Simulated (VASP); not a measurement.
# Si2N2O (Sinoite) (Cmc2_1) in VASP: notebook

The runs below take Si2N2O (Sinoite) through single point, with PBEsol.

Program: VASP 6.6.1. These are calculated values, not measurements. Logs are shortened: lines on timing, memory, paths and dates and some standing lists are left out, and cuts for length are marked.

**1. The undisturbed crystal**

Symmetry: Cmc2_1, No. 36, orthorhombic system. Conventional cell: a = 8.869 Å, b = 5.493 Å, c = 4.849 Å, α = 90.00°, β = 90.00°, γ = 90.00°. Si (site symmetry 1) has 1 O at 1.65 Å and 3 N at 1.67 to 1.76 Å as nearest neighbours. O (site symmetry m) is surrounded by 2 Si at 1.65 Å. N (site symmetry 1) has 3 Si at 1.67 to 1.76 Å as nearest neighbours.

**2. Single point, PBEsol**

The input, INCAR:

```
PREC = Accurate
ENCUT = 700
EDIFF = 1E-7
ISMEAR = 0
SIGMA = 0.05
LREAL = False
LASPH = True
NELM = 100
ALGO = Normal
ISIF = 2
LWAVE = False
LCHARG = False
GGA = PS
ADDGRID = False
```

The input, KPOINTS:

```
regular mesh
0
Gamma
  2 2 1
```

The input, POSCAR:

```
Si2N2O
1.0
    4.4345000000     -2.7465000000      0.0000000000
    4.4345000000      2.7465000000      0.0000000000
    0.0000000000      0.0000000000      4.8490000000
Si O N
4 2 4
Direct
    0.0327150000      0.3132170000      0.2437050000
    0.9546230000      0.6717950000      0.7300690000
    0.6838960000      0.9511570000      0.2380280000
    0.3355470000      0.0096600000      0.7458680000
    0.7771300000      0.2224410000      0.2793410000
    0.2073350000      0.7847830000      0.7801690000
    0.1029240000      0.3148440000      0.9005620000
    0.9145430000      0.6550820000      0.3864080000
    0.6521980000      0.9094290000      0.8792720000
    0.3567230000      0.0732840000      0.3779720000
```

Potentials or basis: VASP PAW PBE potentials, release 64 (Si, O, N).

Run with:

```console
cat potpaw_PBE.64/Si/POTCAR potpaw_PBE.64/O/POTCAR potpaw_PBE.64/N/POTCAR > POTCAR
mpirun -np 1 vasp_std > vasp.out
```

OUTCAR:

```text
PREC = Accurate
   ENCUT = 700
   EDIFF = 1E-7
   ISMEAR = 0
   LREAL = False
   LASPH = True
   NELM = 100
   ISIF = 2
   GGA = PS

 Found      4 irreducible k-points:

 Following reciprocal coordinates:
            Coordinates               Weight
  0.000000  0.000000  0.000000      1.000000
  0.500000  0.000000  0.000000      1.000000
  0.000000  0.500000  0.000000      1.000000
  0.500000  0.500000  0.000000      1.000000
   k-points           NKPTS =      4   k-points in BZ     NKDIM =      4   number of bands    NBANDS=     30
   number of dos      NEDOS =    301   number of ions     NIONS =     10
   total plane-waves  NPLWV =  96768
   dimension x,y,z NGX =    48 NGY =   48 NGZ =   42
   dimension x,y,z NGXF=    96 NGYF=   96 NGZF=   84
   ions per type =               4   2   4
   NGX,Y,Z   is equivalent  to a cutoff of  15.30, 15.30, 14.40 a.u.
   NGXF,Y,Z  is equivalent  to a cutoff of  30.60, 30.60, 28.80 a.u.
 SYSTEM =  unknown system
   PREC   = accura    normal or accurate (medium, high low for compatibility)
   ISTART =      0    job   : 0-new  1-cont  2-samecut
   ICHARG =      2    charge: 1-file 2-atom 10-const
   ISPIN  =      1    spin polarized calculation?
   LNONCOLLINEAR =      F non collinear calculations
   LSORBIT =      F    spin-orbit coupling
   LASPH  =      T    aspherical Exc in radial PAW
   ENCUT  =  700.0 eV  51.45 Ry    7.17 a.u.  11.25 11.25 10.46*2*pi/ulx,y,z
   NELM   =    100;   NELMIN=  2; NELMDL= -5     # of ELM steps
   EDIFF  = 0.1E-06   stopping-criterion for ELM
   LREAL  =      F    real-space projection
   EDIFFG = 0.1E-05   stopping-criterion for IOM
   NSW    =      0    number of steps for IOM
   IBRION =     -1    ionic relax: 0-MD 1-quasi-New 2-CG
   NFREE  =      0    steps in history (QN), initial steepest desc. (CG)
   ISIF   =      2    stress and relaxation
   ISYM   =      2    0-nonsym 1-usesym 2-fastsym
   POTIM  = 0.5000    time-step for ionic-motion
   TEBEG  =    0.0;   TEEND  =   0.0 temperature during run
   PSTRESS=    0.0 pullay stress
   NELECT =      48.0000    total number of electrons
   NUPDOWN=      -1.0000    fix difference up-down
   EMIN   =  10.00;   EMAX   =-10.00  energy-range for DOS
   EFERMI =   0.00;   METHOD = LEGACY
   ISMEAR =     0;   SIGMA  =   0.05  broadening in eV -4-tet -1-fermi 0-gaus
   EFERMI_NEDOS =   21; number of points for ismear=-14 and -15
   IALGO  =     38    algorithm
   IMIX   =      4    mixing-type and parameters
     AMIX     =   0.40;   BMIX     =  1.00
     AMIX_MAG =   1.60;   BMIX_MAG =  1.00
  volume/ion in A,a.u.               =      11.81        79.71
  Fermi-wavevector in a.u.,A,eV,Ry     =   1.212606  2.291493 20.006192  1.470414
  Thomas-Fermi vector in A             =   2.348085
   LORBIT       =      0    0 simple, 1 ext, 2 COOP (PROOUT), +10 PAW based schemes
   GGA     = PS    functional components
   LHFCALC =     F    Hartree Fock is set to
   AEXX    =    0.0000 exact exchange contribution
   IVDW    =     0    specifies the selected vdW correction
   LEPSILON=     F    determine dielectric tensor
   LRPA    =     F    only Hartree local field effects (RPA)
 non-spin polarized calculation
 Gauss-broadening in eV      SIGMA  =   0.05
  energy-cutoff  :      700.00
  volume of cell :      118.12
 maximum number of plane-waves:      4994
 NGX is ok and might be reduce to    48
   NGX = 23   NGY = 23   NGZ = 21

 number of electron      48.0000000 magnetization

 Free energy of the ion-electron system (eV)
  ---------------------------------------------------
  ext. energy  EPLUGINS =         0.00000000
  ---------------------------------------------------
  free energy    TOTEN  =       -84.47961803 eV

  energy without entropy =      -84.47961803  energy(sigma->0) =      -84.47961803

 E-fermi :   4.1964     XC(G=0): -10.0192

 val. band max:        3.9315330113   @ k =   0.0000   0.0000   0.0000
 cond. band min:       8.9300185333   @ k =   0.0000   0.0000   0.0000
 fundamental gap:      4.9984855219
 Fermi energy:         4.1964094112

 k-point     1 :       0.0000    0.0000    0.0000
  band No.  band energies     occupation
      1     -15.1495      2.00000
      2     -14.5402      2.00000
      3     -12.3940      2.00000
      4     -10.9267      2.00000
      5     -10.5341      2.00000
      6      -9.9204      2.00000
[... 22 lines left out ...]
     29      11.8002      0.00000
     30      12.1735      0.00000

 k-point     2 :       0.5000    0.0000    0.0000
  band No.  band energies     occupation
      1     -14.9006      2.00000
      2     -14.5921      2.00000
      3     -12.5127      2.00000
      4     -11.6903      2.00000
      5     -10.4246      2.00000
      6      -9.6823      2.00000
[... 22 lines left out ...]
     29      11.6390      0.00000
     30      12.4039      0.00000

 k-point     3 :       0.0000    0.5000    0.0000
  band No.  band energies     occupation
      1     -14.9222      2.00000
      2     -14.5862      2.00000
      3     -12.4206      2.00000
      4     -11.7655      2.00000
      5     -10.4062      2.00000
      6      -9.6930      2.00000
[... 22 lines left out ...]
     29      11.8816      0.00000
     30      12.1063      0.00000

 k-point     4 :       0.5000    0.5000    0.0000
  band No.  band energies     occupation
      1     -14.7650      2.00000
      2     -14.5504      2.00000
      3     -13.1802      2.00000
      4     -10.9006      2.00000
      5     -10.5145      2.00000
      6      -9.8889      2.00000
[... 22 lines left out ...]
     29      11.5233      0.00000
     30      11.8814      0.00000

------------------------ aborting loop because EDIFF is reached ----------------------------------------

  FORCE on cell =-STRESS in cart. coord.  units (eV):
  Direction    XX          YY          ZZ          XY          YZ          ZX
  --------------------------------------------------------------------------------------
  -------------------------------------------------------------------------------------
  Total       -0.1578579     10.3324421     -2.3025502     -4.1850603      0.2643746      0.7118218
  in kB       -2.1412650    140.1545234    -31.2329676    -56.7682965      3.5861123      9.6555142
  external PRESSURE =      35.5934303 kB  Pullay stress =       0.0000000 kB

 VOLUME and BASIS-vectors are now :
 -----------------------------------------------------------------------------
  energy-cutoff  :      700.00
  volume of cell :      118.12
      direct lattice vectors                 reciprocal lattice vectors
     4.434500000 -2.746500000  0.000000000     0.112752283 -0.182049882  0.000000000
     4.434500000  2.746500000  0.000000000     0.112752283  0.182049882  0.000000000
     0.000000000  0.000000000  4.849000000     0.000000000  0.000000000  0.206228088

 POSITION                                       TOTAL-FORCE (eV/Angst)
 -----------------------------------------------------------------------------------
      1.53404      0.77040      1.18173         0.104089     -0.398740     -0.687987
      7.21235     -0.77679      3.54010         1.547572     -3.473964      1.493192
      7.25064      0.73403      1.15420         2.446618      2.738895     -1.955347
      1.53082     -0.89505      3.61671        -1.071569      1.992007     -3.027097
      4.43260     -1.52345      1.35452        -1.715084     -0.613211      0.342752
      4.39955      1.58596      3.78304        -2.100827     -0.270664      0.079678
      1.85259      0.58204      4.36683         1.636158      3.498041     -1.454487
      6.96050     -0.71261      1.87369        -0.884121     -2.350252      0.132875
      6.92503      0.70648      4.26359         1.428534     -2.038936      2.414138
      1.90687     -0.77847      1.83279        -1.391369      0.916824      2.662284
 -----------------------------------------------------------------------------------
    total drift:                                0.000113      0.000402     -0.000270

  FREE ENERGIE OF THE ION-ELECTRON SYSTEM (eV)
  ---------------------------------------------------
  free  energy   TOTEN  =       -84.4796180311 eV

  energy  without entropy=      -84.4796180311  energy(sigma->0) =      -84.47961803
```

It took 20 s on 1 thread of Intel Xeon 6975P-C (Granite Rapids), shared host; peak memory 0.28 GiB.

The run converged, but some of its settings lie outside the range that counts as converged, so its numbers aren't taken as properties of the crystal.

What came out:

```
Free energy            : -84.4796 eV
Pressure               : 3.6 GPa
Largest force          : 4.161 eV/Å
Band gap on the k mesh : 5.00 eV, direct
```

Caveat: the k mesh is coarse (spacing up to 1.30 Å⁻¹), so the values aren't converged; the PAW data sets were made with another functional, which shifts forces and pressure a little.

**3. Single point, PBEsol**

Edit INCAR of step 2 so:

```diff
@@ -1,3 +1,3 @@
 PREC = Accurate
-ENCUT = 700
+ENCUT = 550
 EDIFF = 1E-7
```

The input, KPOINTS:

```
regular mesh
0
Gamma
  2 2 2
```

POSCAR is that of step 2.

Potentials or basis: VASP PAW PBE potentials, release 64 (Si, O, N).

Run with:

```console
cat potpaw_PBE.64/Si/POTCAR potpaw_PBE.64/O/POTCAR potpaw_PBE.64/N/POTCAR > POTCAR
mpirun -np 1 vasp_std > vasp.out
```

Wall time 20 s (1 thread of Intel Xeon 6975P-C (Granite Rapids), shared host); peak memory 0.23 GiB.

These settings aren't checked as converged: the numbers below hold their error.

Results:

```
Free energy            : -84.1002 eV
Pressure               : 4.5 GPa
Largest force          : 4.002 eV/Å
Band gap on the k mesh : 4.98 eV, indirect (least direct gap 4.99 eV)
```

Caveat: the k mesh is coarse (spacing up to 0.67 Å⁻¹), so the values aren't converged; the PAW data sets were made with another functional, which shifts forces and pressure a little.
